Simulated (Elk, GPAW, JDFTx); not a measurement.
# CdS: programs and potentials compared

```
CELL_PARAMETERS angstrom
0.00000 2.91650 2.91650
2.91650 0.00000 2.91650
2.91650 2.91650 0.00000
ATOMIC_POSITIONS crystal
Cd 0.00000 0.00000 0.00000
S 0.75000 0.75000 0.75000
```

Alike in all runs: task single point; functional PBE; k mesh 8 × 8 × 8; occupations fermi-dirac, width 0.05 eV; no spin polarisation; no spin-orbit coupling. Pressure is positive in compression and, in plane waves, holds the error of the finite cutoff.

```tsv
program and potentials	plane-wave cutoff (eV)	notes	band gap (eV)	pressure (GPa)
GPAW, GPAW PAW data sets (gpaw-data 1.2.1)	600	9 valence electrons an atom on average	1.13	2.60
Elk, all-electron APW+lo	-	-	?	-
JDFTx, PseudoDojo-SR-PBE-0.5-standard with smoothed tails	1388	13 valence electrons an atom on average	1.15	2.86
```

Q: Estimate from the other rows what the run with Elk, all-electron APW+lo gave.

A: Band gap 1.14 eV. The other rows, which needn't bracket it: band gap 1.13 to 1.15; pressure 2.60 to 2.86.
